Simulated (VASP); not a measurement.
# ScS: single point with PBE

Crystal: ScS.

```
Sc S
1.0
     0.00000    2.58300    2.58300
     2.58300    0.00000    2.58300
     2.58300    2.58300    0.00000
Sc S
1 1
Direct
  0.12000 0.96700 0.34400
  0.62000 0.46700 0.84400
```

| Item | Value |
| --- | --- |
| Program | VASP 6.6.1 |
| Task | single point |
| Functional | PBE |
| Potentials or basis | VASP PAW PBE potentials, release 64 (Sc_sv, S) |
| Cutoff | 520 eV |
| k mesh | 6 × 6 × 6 |
| Occupations | gaussian, width 0.1 eV |
| Spin | no spin polarisation |
| Dipole correction | no |
| Further INCAR settings | ALGO = Fast; EDIFF = 1e-06; NBANDS = 16 |

```
Pressure               : 3.5 GPa
Band gap on the k mesh : none (metal or under the smearing width)
```

Levels at points of the mesh, in eV from the Fermi level:
```
           k point  band 4  band 5  band 6  band 7  band 8  band 9  band 10  band 11  band 12  band 13
(0.00, 0.00, 0.00)  -28.97  -15.66   -3.03   -3.03   -3.03   -0.37    -0.37    -0.37     0.13     0.13
(0.50, 0.00, 0.00)  -28.99  -14.22   -7.60   -5.08   -5.08    1.72     1.72     1.98     2.33     4.58
(0.50, 0.50, 0.00)  -29.03  -14.51   -6.46   -4.29   -4.29   -2.27     1.00     2.26     2.26     2.69
```

It took 8.4 s on 1 thread of Intel(R) Xeon(R) 6975P-C (Granite Rapids), on a shared host, peak memory 0.15 GiB.
